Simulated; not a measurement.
## KI: stiffness from a series of strains

```yaml
crystal:
  lattice:
    - [0.00000, 3.52455, 3.52455]
    - [3.52455, 0.00000, 3.52455]
    - [3.52455, 3.52455, 0.00000]
  atoms:
    - { symbol: K, position: [0.00000, 0.00000, 0.00000] }
    - { symbol: I, position: [0.50000, 0.50000, 0.50000] }
```

Atoms are numbered in the order listed.

The cell is COD entry 9009735, as deposited and not checked against the literature; nothing was relaxed.

Spin–orbit coupling is left out, though it moves levels of the heavy atoms by tenths of an eV or more.

Method: DFT, PBEsol, all-electron LAPW, scalar-relativistic.

Sampling and basis: a Γ-centred 8×8×8 k mesh, Fermi–Dirac smearing of 0.01 eV, basis error target 1 meV/atom, no spin polarisation.

The strain is applied along the Cartesian axes of the cell as listed (the other components stay zero). Fractional coordinates are held (clamped ions).

σ is the change of stress from the unstrained cell, whose pressure is -0.21 GPa (positive in compression); in σ tension is positive, so slopes are stress–strain coefficients at that pressure.

Only quantities that a quadratic follows smoothly over the whole series are listed; rougher ones are left out.

```tsv
εzz	σzz (GPa)	σxx (GPa)
-0.0200	-0.63	-0.07
0.0000	0.00	0.00
0.0100	0.25	0.03
0.0200	0.46	0.06
```

Task: Fit the series and read off the stiffness at zero strain.

Result: Least-squares fits y = p0 + p1 x + p2 x² to the rows give σzz (GPa): p1 = 27.2, p2 = -210; σxx (GPa): p1 = 3.24, p2 = -11. So C11 = 27 GPa and C12 = 3 GPa, which gives B = (C11 + 2 C12)/3 = 11 GPa.

Task: One run, at εzz = -0.0100, is withheld. Predict its row.

Result: The fits give -0.29, -0.03; the run gave -0.29, -0.03.

Time and hardware: 5 timed runs behind this (inputs of 2 atoms) took 9 to 16 s of wall time each (median 9.1 s), on one thread of Arm Neoverse V1 or Intel Xeon Platinum 8375C (Ice Lake). Launch command: `dft run input.yaml --threads 1 --pin off --max-ram 3072MiB --backend cpu --events-out ev --progress --plain --runs-dir out`. The hosts were shared, so the times are rough. The program was a development build.
